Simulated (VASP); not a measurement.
# PtS (P4_2/mmc) in VASP: equation of state

How stiff is PtS in PBE, and what volume does it want? The cell is scaled to several volumes.

Everything below comes from runs of VASP 6.6.1. Logs are shortened: lines on timing, memory, paths and dates and some standing lists are left out, and cuts for length are marked.

**1. The structure**

Symmetry: P4_2/mmc, No. 131, tetragonal system. Conventional cell: a = 3.494 Å, b = 3.494 Å, c = 6.116 Å, α = 90.00°, β = 90.00°, γ = 90.00°. Around Pt (site symmetry mmm) lie 4 S at 2.32 Å. S (site symmetry -4m2) is surrounded by 4 Pt at 2.32 Å.

The cell comes from a database or a generator and needn't be the stable form of this composition.

**2. Equation of state, PBE, 17.55 Å³/atom (volume scaled by 0.94)**

The input, INCAR:

```
ALGO = Normal
EDIFF = 1E-7
ENCUT = 520
GGA = PE
ISIF = 2
ISMEAR = -1
LASPH = True
LCHARG = False
LREAL = False
LWAVE = False
NBANDS = 24
NELM = 100
PREC = Accurate
SIGMA = 0.05
```

The input, KPOINTS:

```
k-points
0
Gamma
  8 8 5
```

The input, POSCAR:

```
PtS
1.0
    3.4231261681      0.0000000000      0.0000000000
    0.0000000000      3.4231261681      0.0000000000
    0.0000000000      0.0000000000      5.9914365315
Pt S
2 2
Direct
    0.0000000000      0.5000000000      0.0000000000
    0.5000000000      0.0000000000      0.5000000000
    0.0000000000      0.0000000000      0.2500000000
    0.0000000000      0.0000000000      0.7500000000
```

Potentials or basis: VASP PAW PBE potentials, release 64 (Pt, S).

Command:

```bash
$ cat potpaw_PBE.64/Pt/POTCAR potpaw_PBE.64/S/POTCAR > POTCAR
$ mpirun -np 1 vasp_std > vasp.out
```

OUTCAR:

```text
EDIFF = 1E-7
   ENCUT = 520
   GGA = PE
   ISIF = 2
   ISMEAR = -1
   LASPH = True
   LREAL = False
   NELM = 100
   PREC = Accurate

 ion  position               nearest neighbor table
   1  0.000  0.500  0.000-   3 2.27   4 2.27   3 2.27   4 2.27
   2  0.500  0.000  0.500-   3 2.27   4 2.27   3 2.27   4 2.27
   3  0.000  0.000  0.250-   1 2.27   2 2.27   1 2.27   2 2.27
   4  0.000  0.000  0.750-   1 2.27   2 2.27   1 2.27   2 2.27

  LATTYP: Found a simple tetragonal cell.
 ALAT       =     3.4231261681
 C/A-ratio  =     1.7502821215

  Lattice vectors:

 A1 = (   3.4231261681,   0.0000000000,   0.0000000000)
 A2 = (   0.0000000000,   3.4231261681,   0.0000000000)
 A3 = (   0.0000000000,   0.0000000000,   5.9914365315)

Analysis of symmetry for initial positions (statically):
=====================================================================
 Subroutine PRICEL returns:
 Original cell was already a primitive cell.

 Routine SETGRP: Setting up the symmetry group for a
 simple tetragonal supercell.

 Subroutine GETGRP returns: Found 16 space group operations
 (whereof  8 operations were pure point group operations)
 out of a pool of 16 trial point group operations.

The static configuration has the point symmetry D_2h.
 The point group associated with its full space group is D_4h.

Analysis of symmetry for dynamics (positions and initial velocities):
=====================================================================
 Subroutine PRICEL returns:
 Original cell was already a primitive cell.

 Routine SETGRP: Setting up the symmetry group for a
 simple tetragonal supercell.

 Subroutine GETGRP returns: Found 16 space group operations
 (whereof  8 operations were pure point group operations)
 out of a pool of 16 trial point group operations.

The dynamic configuration has the point symmetry D_2h.
 The point group associated with its full space group is D_4h.

 Subroutine INISYM returns: Found 16 space group operations
 (whereof  8 operations are pure point group operations),
 and found     1 'primitive' translations

----------------------------------------------------------------------------------------

                                     Primitive cell

  volume of cell :      70.2064

  direct lattice vectors                    reciprocal lattice vectors
     3.423126168  0.000000000  0.000000000     0.292130629  0.000000000  0.000000000
     0.000000000  3.423126168  0.000000000     0.000000000  0.292130629  0.000000000
     0.000000000  0.000000000  5.991436531     0.000000000  0.000000000  0.166904881

  length of vectors
     3.423126168  3.423126168  5.991436531     0.292130629  0.292130629  0.166904881

  position of ions in fractional coordinates (direct lattice)
     0.000000000  0.500000000  0.000000000
     0.500000000  0.000000000  0.500000000
     0.000000000  0.000000000  0.250000000
     0.000000000  0.000000000  0.750000000

  ion indices of the primitive-cell ions
   primitive index   ion index
                 1           1
                 2           2
                 3           3
                 4           4

----------------------------------------------------------------------------------------

 KPOINTS: k-points

Automatic generation of k-mesh.
 Grid dimensions read from file:
 generate k-points for:    8    8    5

 Generating k-lattice:

  Cartesian coordinates                     Fractional coordinates (reciprocal lattice)
     0.036516329  0.000000000  0.000000000     0.125000000  0.000000000  0.000000000
     0.000000000  0.036516329  0.000000000     0.000000000  0.125000000  0.000000000
     0.000000000  0.000000000  0.033380976     0.000000000  0.000000000  0.200000000

  Length of vectors
     0.036516329  0.036516329  0.033380976

  Shift w.r.t. Gamma in fractional coordinates (k-lattice)
     0.000000000  0.000000000  0.000000000

 Subroutine IBZKPT returns following result:
 ===========================================

 Found     45 irreducible k-points:

 Following reciprocal coordinates:
            Coordinates               Weight
  0.000000  0.000000  0.000000      1.000000
  0.125000  0.000000  0.000000      4.000000
  0.250000  0.000000  0.000000      4.000000
  0.375000  0.000000  0.000000      4.000000
  0.500000  0.000000  0.000000      2.000000
  0.125000  0.125000  0.000000      4.000000
[... 37 lines left out ...]
  0.500000  0.375000  0.400000      8.000000
  0.500000  0.500000  0.400000      2.000000
   k-points           NKPTS =     45   k-points in BZ     NKDIM =     45   number of bands    NBANDS=     24
   number of dos      NEDOS =    301   number of ions     NIONS =      4
   total plane-waves  NPLWV =  37632
   dimension x,y,z NGX =    28 NGY =   28 NGZ =   48
   dimension x,y,z NGXF=    56 NGYF=   56 NGZF=   96
   ions per type =               2   2
   NGX,Y,Z   is equivalent  to a cutoff of  13.60, 13.60, 13.32 a.u.
   NGXF,Y,Z  is equivalent  to a cutoff of  27.20, 27.20, 26.64 a.u.
[... 39 lines left out ...]
   LEPSILON=     F    determine dielectric tensor
   LRPA    =     F    only Hartree local field effects (RPA)
 non-spin polarized calculation
  energy-cutoff  :      520.00
  volume of cell :       70.21
 maximum number of plane-waves:      1912
 NGX is ok and might be reduce to    28
   NGX = 13   NGY = 13   NGZ = 23

 number of electron      31.9999998 magnetization

 Free energy of the ion-electron system (eV)
  ---------------------------------------------------
  ext. energy  EPLUGINS =         0.00000000
  ---------------------------------------------------
  free energy    TOTEN  =       -21.93736037 eV

  energy without entropy =      -21.93734074  energy(sigma->0) =      -21.93735055

 E-fermi :   7.9633     XC(G=0): -11.1636

 val. band max:        7.5731779440   @ k =   0.5000   0.5000   0.0000
 cond. band min:       8.2729093467   @ k =   0.5000   0.5000   0.0000
 fundamental gap:      0.6997314027
 Fermi energy:         7.9633131131

 k-point     1 :       0.0000    0.0000    0.0000
  band No.  band energies     occupation
      1      -8.3457      2.00000
      2      -5.9369      2.00000
      3      -1.8170      2.00000
      4       0.8645      2.00000
      5       0.8645      2.00000
      6       2.8727      2.00000
[... 16 lines left out ...]
     23      15.2435      0.00000
     24      15.2435      0.00000

 k-point     2 :       0.1250    0.0000    0.0000
  band No.  band energies     occupation
      1      -8.2216      2.00000
      2      -5.9816      2.00000
      3      -1.6519      2.00000
      4       0.9012      2.00000
      5       0.9278      2.00000
      6       2.6838      2.00000
[... 16 lines left out ...]
     23      15.5087      0.00000
     24      15.5245      0.00000

 k-point     3 :       0.2500    0.0000    0.0000
  band No.  band energies     occupation
      1      -7.8992      2.00000
      2      -6.0889      2.00000
      3      -1.2106      2.00000
      4       0.9926      2.00000
      5       1.1561      2.00000
      6       1.6185      2.00000
[... 16 lines left out ...]
     23      16.1928      0.00000
     24      17.1591      0.00000

 k-point     4 :       0.3750    0.0000    0.0000
  band No.  band energies     occupation
      1      -7.5355      2.00000
      2      -6.1952      2.00000
      3      -0.6618      2.00000
      4       0.5508      2.00000
      5       1.0881      2.00000
      6       1.5762      2.00000
[... 16 lines left out ...]
     23      16.6330      0.00000
     24      17.4082      0.00000

 k-point     5 :       0.5000    0.0000    0.0000
  band No.  band energies     occupation
      1      -7.3688      2.00000
      2      -6.2389      2.00000
      3      -0.2537      2.00000
      4      -0.0299      2.00000
      5       1.1288      2.00000
      6       1.9258      2.00000
[... 883 lines left out ...]
 k-point    38 :       0.3750    0.1250    0.4000
  band No.  band energies     occupation
      1      -7.2917      2.00000
      2      -6.3986      2.00000
      3      -0.2152      2.00000
      4       0.4816      2.00000
      5       0.8463      2.00000
      6       2.0115      2.00000
[... 16 lines left out ...]
     23      16.2583      0.00000
     24      16.8473      0.00000

 k-point    39 :       0.5000    0.1250    0.4000
  band No.  band energies     occupation
      1      -7.2753      2.00000
      2      -6.2016      2.00000
      3      -0.1681      2.00000
      4       0.0859      2.00000
      5       0.8133      2.00000
      6       1.9825      2.00000
[... 16 lines left out ...]
     23      15.7949      0.00000
     24      16.3460      0.00000

 k-point    40 :       0.2500    0.2500    0.4000
  band No.  band energies     occupation
      1      -7.0751      2.00000
      2      -6.7129      2.00000
      3       0.0422      2.00000
      4       0.3937      2.00000
      5       1.8405      2.00000
      6       1.9633      2.00000
[... 16 lines left out ...]
     23      17.0185      0.00000
     24      17.3611      0.00000

 [... further k-points ...]
[... 5 lines left out ...]
  --------------------------------------------------------------------------------------
  -------------------------------------------------------------------------------------
  Total        5.2340175      5.2340175      6.9075206      0.0000000      0.0000000      0.0000000
  in kB      119.4452747    119.4452747    157.6362136      0.0000000      0.0000000      0.0000000
  external PRESSURE =     132.1755876 kB  Pullay stress =       0.0000000 kB

 VOLUME and BASIS-vectors are now :
 -----------------------------------------------------------------------------
  energy-cutoff  :      520.00
  volume of cell :       70.21
      direct lattice vectors                 reciprocal lattice vectors
     3.423126168  0.000000000  0.000000000     0.292130629  0.000000000  0.000000000
     0.000000000  3.423126168  0.000000000     0.000000000  0.292130629  0.000000000
     0.000000000  0.000000000  5.991436531     0.000000000  0.000000000  0.166904881

 POSITION                                       TOTAL-FORCE (eV/Angst)
 -----------------------------------------------------------------------------------
      0.00000      1.71156      0.00000         0.000000      0.000000     -0.000000
      1.71156      0.00000      2.99572         0.000000      0.000000     -0.000000
      0.00000      0.00000      1.49786         0.000000     -0.000000      0.000000
      0.00000      0.00000      4.49358         0.000000      0.000000      0.000000
 -----------------------------------------------------------------------------------
    total drift:                                0.000000      0.000000      0.000000

  FREE ENERGIE OF THE ION-ELECTRON SYSTEM (eV)
  ---------------------------------------------------
  free  energy   TOTEN  =       -21.9373603689 eV

  energy  without entropy=      -21.9373407387  energy(sigma->0) =      -21.93735055
```

Run time: 56 s. Hardware: 1 thread of Intel Xeon Platinum 8488C (Sapphire Rapids), shared host; peak memory 0.22 GiB.

Results:

| Quantity | Value |
| --- | --- |
| Free energy | -21.9374 eV |
| Pressure | 13.2 GPa |
| Band gap on the k mesh | 0.70 eV, direct |

Caveat: spin-orbit coupling is left out, which moves the levels of the heavy elements; an odd mesh through Γ misses points on the zone boundary, where band edges often lie.

**3. Equation of state, PBE, 17.93 Å³/atom (volume scaled by 0.96)**

The input, INCAR:

```
PREC = Accurate
ENCUT = 520
EDIFF = 1E-7
ISMEAR = -1
SIGMA = 0.05
LREAL = F
LASPH = T
NELM = 100
ALGO = Normal
ISIF = 2
LWAVE = F
LCHARG = F
GGA = PE
NBANDS = 24
```

The input, KPOINTS:

```
Automatic mesh
0
Gamma
  8 8 5
```

The input, POSCAR:

```
PtS
1.0
    3.4472334847      0.0000000000      0.0000000000
    0.0000000000      3.4472334847      0.0000000000
    0.0000000000      0.0000000000      6.0336311367
Pt S
2 2
Direct
    0.0000000000      0.5000000000      0.0000000000
    0.5000000000      0.0000000000      0.5000000000
    0.0000000000      0.0000000000      0.2500000000
    0.0000000000      0.0000000000      0.7500000000
```

Potentials or basis: VASP PAW PBE potentials, release 64 (Pt, S).

Command:

```bash
$ cat potpaw_PBE.64/Pt/POTCAR potpaw_PBE.64/S/POTCAR > POTCAR
$ mpirun -np 1 vasp_std > vasp.out
```

Wall time 55 s (1 thread of Intel Xeon Platinum 8488C (Sapphire Rapids), shared host); peak memory 0.22 GiB.

Results (log left out):

```yaml
Free_energy: -22.0419 eV
Pressure: 9.1 GPa
Band_gap_on_the_k_mesh: 0.59 eV, direct
```

Caveat: spin-orbit coupling is left out, which moves the levels of the heavy elements; an odd mesh through Γ misses points on the zone boundary, where band edges often lie.

**4. Equation of state, PBE, 18.30 Å³/atom (volume scaled by 0.98)**

The input, INCAR:

```
SYSTEM = PtS
PREC = Accurate
ENCUT = 520
EDIFF = 1E-7
ISMEAR = -1
SIGMA = 0.05
LREAL = .FALSE.
LASPH = .TRUE.
NELM = 100
ALGO = Normal
ISIF = 2
LWAVE = .FALSE.
LCHARG = .FALSE.
GGA = PE
NBANDS = 24
```

The input, KPOINTS:

```
regular mesh
0
G
  8 8 5
  0 0 0
```

The input, POSCAR:

```
PtS
1.0
    3.4710082600      0.0000000000      0.0000000000
    0.0000000000      3.4710082600      0.0000000000
    0.0000000000      0.0000000000      6.0752437009
Pt S
2 2
Direct
    0.0000000000      0.5000000000      0.0000000000
    0.5000000000      0.0000000000      0.5000000000
    0.0000000000      0.0000000000      0.2500000000
    0.0000000000      0.0000000000      0.7500000000
```

Command:

```bash
$ cat potpaw_PBE.64/Pt/POTCAR potpaw_PBE.64/S/POTCAR > POTCAR
$ mpirun -np 1 vasp_std > vasp.out
```

It took 64 s on 1 thread of Intel Xeon Platinum 8488C (Sapphire Rapids), shared host; peak memory 0.22 GiB.

It converged, with:

```yaml
Free_energy: -22.1104 eV
Pressure: 5.5 GPa
Band_gap_on_the_k_mesh: 0.49 eV, direct
```

Caveat: spin-orbit coupling is left out, which moves the levels of the heavy elements; an odd mesh through Γ misses points on the zone boundary, where band edges often lie.

**5. Equation of state, PBE, 19.05 Å³/atom (volume scaled by 1.02)**

The input, INCAR:

```
SYSTEM = PtS
ALGO = Normal
EDIFF = 1E-7
ENCUT = 520
GGA = PE
ISIF = 2
ISMEAR = -1
LASPH = .True.
LCHARG = .False.
LREAL = .False.
LWAVE = .False.
NBANDS = 24
NELM = 80
PREC = Accurate
SIGMA = 0.05
```

The input, KPOINTS:

```
k-points
0
Gamma
  8 8 5
  0 0 0
```

The input, POSCAR:

```
PtS
1.0
    3.5176045351      0.0000000000      0.0000000000
    0.0000000000      3.5176045351      0.0000000000
    0.0000000000      0.0000000000      6.1568003280
Pt S
2 2
Direct
    0.0000000000      0.5000000000      0.0000000000
    0.5000000000      0.0000000000      0.5000000000
    0.0000000000      0.0000000000      0.2500000000
    0.0000000000      0.0000000000      0.7500000000
```

Command:

```bash
$ cat potpaw_PBE.64/Pt/POTCAR potpaw_PBE.64/S/POTCAR > POTCAR
$ mpirun -np 1 vasp_std > vasp.out
```

It took 62 s on 1 thread of Intel Xeon Platinum 8488C (Sapphire Rapids), shared host; peak memory 0.22 GiB.

Results (log left out):

```
Free energy            : -22.1550 eV
Pressure               : -0.6 GPa
Band gap on the k mesh : 0.31 eV, direct
```

Caveat: spin-orbit coupling is left out, which moves the levels of the heavy elements; an odd mesh through Γ misses points on the zone boundary, where band edges often lie.

**6. Equation of state, PBE, 19.42 Å³/atom (volume scaled by 1.04)**

The input, INCAR:

```
SYSTEM = PtS
ALGO     = Normal         ! electronic algorithm
EDIFF    = 1E-7           ! SCF threshold, eV
ENCUT    = 520            ! plane-wave cutoff, eV
GGA      = PE             ! functional
ISIF     = 2              ! what is computed and relaxed
ISMEAR   = -1             ! smearing method
LASPH    = .True.         ! aspherical terms in the spheres
LCHARG   = .False.        ! write CHGCAR
LREAL    = .False.        ! projectors in reciprocal space
LWAVE    = .False.        ! write WAVECAR
NBANDS   = 24             ! bands
NELM     = 80             ! most SCF steps
PREC     = Accurate       ! precision mode
SIGMA    = 0.05           ! smearing width, eV
```

KPOINTS is that of step 5.

The input, POSCAR:

```
PtS
1.0
    3.5404467630      0.0000000000      0.0000000000
    0.0000000000      3.5404467630      0.0000000000
    0.0000000000      0.0000000000      6.1967806712
Pt S
2 2
Direct
    0.0000000000      0.5000000000      0.0000000000
    0.5000000000      0.0000000000      0.5000000000
    0.0000000000      0.0000000000      0.2500000000
    0.0000000000      0.0000000000      0.7500000000
```

Potentials or basis: VASP PAW PBE potentials, release 64 (Pt, S).

Command:

```bash
$ cat potpaw_PBE.64/Pt/POTCAR potpaw_PBE.64/S/POTCAR > POTCAR
$ mpirun -np 1 vasp_std > vasp.out
```

Wall time 60 s (1 thread of Intel Xeon Platinum 8488C (Sapphire Rapids), shared host); peak memory 0.22 GiB.

The run converged. Its results:

* Free energy: -22.1380 eV
* Pressure: -3.1 GPa
* Band gap on the k mesh: 0.23 eV, direct

Caveat: spin-orbit coupling is left out, which moves the levels of the heavy elements; an odd mesh through Γ misses points on the zone boundary, where band edges often lie.

**7. Equation of state, PBE, 19.79 Å³/atom (volume scaled by 1.06)**

The input, INCAR:

```
ALGO = Normal ; EDIFF = 1E-7
ENCUT = 520 ; GGA = PE
ISIF = 2 ; ISMEAR = -1
LASPH = True ; LCHARG = False
LREAL = False ; LWAVE = False
NBANDS = 24 ; NELM = 60
PREC = Accurate ; SIGMA = 0.05
```

The input, KPOINTS:

```
k-points
0
Gamma
  8 8 5
```

The input, POSCAR:

```
PtS
1.0
    3.5629979874      0.0000000000      0.0000000000
    0.0000000000      3.5629979874      0.0000000000
    0.0000000000      0.0000000000      6.2362516759
Pt S
2 2
Direct
    0.0000000000      0.5000000000      0.0000000000
    0.5000000000      0.0000000000      0.5000000000
    0.0000000000      0.0000000000      0.2500000000
    0.0000000000      0.0000000000      0.7500000000
```

Command:

```bash
$ cat potpaw_PBE.64/Pt/POTCAR potpaw_PBE.64/S/POTCAR > POTCAR
$ mpirun -np 1 vasp_std > vasp.out
```

Run time: 63 s. Hardware: 1 thread of Intel Xeon Platinum 8488C (Sapphire Rapids), shared host; peak memory 0.22 GiB.

It converged, with:

- Free energy: -22.0989 eV
- Pressure: -5.4 GPa
- Band gap on the k mesh: 0.15 eV, direct

Caveat: spin-orbit coupling is left out, which moves the levels of the heavy elements; an odd mesh through Γ misses points on the zone boundary, where band edges often lie.

**8. Equation of state, PBE**

Potentials or basis: VASP PAW PBE potentials, release 64 (Pt, S).

This step only gathers the single runs of the series.

Results:

```
Equilibrium volume                        : 18.97 Å³/atom
Bulk modulus at fixed shape and positions : 140 GPa
Pressure derivative of the bulk modulus   : 5.1
```

Energy against volume, from the lowest point:
| volume (Å³/atom) | energy (meV/atom) |
| --- | --- |
| 17.552 | 54.41 |
| 17.925 | 28.28 |
| 18.298 | 11.16 |
| 18.672 | 2.04 |
| 19.045 | 0.00 |
| 19.419 | 4.24 |
| 19.792 | 14.04 |

Caveat: the cell was scaled at fixed shape and fractional positions, which overstates the stiffness of a crystal with free parameters, most of all of layers and chains. Spin-orbit coupling is left out, which matters for the levels of Pt.
